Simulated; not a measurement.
Runs of the program on AlAs. It takes space group F-43m (No. 216, cubic). The conventional cell has a = 5.661 Å, b = 5.661 Å, c = 5.661 Å, α = 90.00°, β = 90.00°, γ = 90.00°. Around As (site symmetry -43m) lie 4 Al at 2.45 Å. Al (site symmetry -43m) is surrounded by 4 As at 2.45 Å.

```csv
task,level,potentials or basis,spin,cell,k mesh,cutoff (eV),smearing,gap on the mesh (eV),pressure (GPa),relaxed volume (Å³/atom)
single point,RPBE,"all-electron LAPW, scalar-relativistic",off,as given,8 × 8 × 8,257,gaussian 0.05 eV,(a),4.2,-
band structure,r2SCAN,"all-electron LAPW, scalar-relativistic",off,as given,8 × 8 × 8,257,fermi-dirac 0.05 eV,(b),0.7,-
phonons,PBEsol,"all-electron LAPW, scalar-relativistic",off,as given,6 × 6 × 6,280,fermi-dirac 0.05 eV,1.33,-,-
relaxation of cell and atoms,PBEsol+D4,"all-electron LAPW, scalar-relativistic",off,relaxed,8 × 8 × 8,-,fermi-dirac 0.05 eV,1.31,0.0,22.44
band structure,LDA,"all-electron LAPW, relativistic spinors","SOC, no magnetisation",as given,6 × 6 × 6,258,fermi-dirac 0.05 eV,1.24,-1.2,-
band structure,PBEsol,"all-electron LAPW, scalar-relativistic",off,as given,8 × 8 × 8,258,fermi-dirac 0.05 eV,1.33,0.5,-
relaxation of cell and atoms,PBEsol,"all-electron LAPW, scalar-relativistic",off,relaxed,8 × 8 × 8,-,fermi-dirac 0.05 eV,1.34,0.0,22.84
relaxation of cell and atoms,RPBE+D4,"all-electron LAPW, scalar-relativistic",off,relaxed,8 × 8 × 8,-,fermi-dirac 0.05 eV,1.49,0.0,22.34
```

Alike in all rows: basis error allowed 0.001 eV/atom.

Estimate the missing entries.

(a) 1.52; (b) 1.80.

A k mesh can miss the band edges, and rows without SOC leave out spin-orbit coupling on As.

Runs at the PBE level aren't shown here.

Cost: 8 timed runs behind this took 18 s to 1.7 min of wall time each (median 43 s), on one thread of Intel Xeon at 2.5 GHz (Skylake/Cascade Lake). Among them: RPBE single point (2 atoms), 18 s; PBEsol band structure (2 atoms), 32 s; PBEsol cell relaxation (2 atoms), 42 s; PBEsol+D4 cell relaxation (2 atoms), 44 s; PBEsol phonon run, 58 s; LDA band structure with spin-orbit coupling (2 atoms), 1.7 min. Each time covers all that its run computed. The hosts were shared with other jobs. The program was a development build.
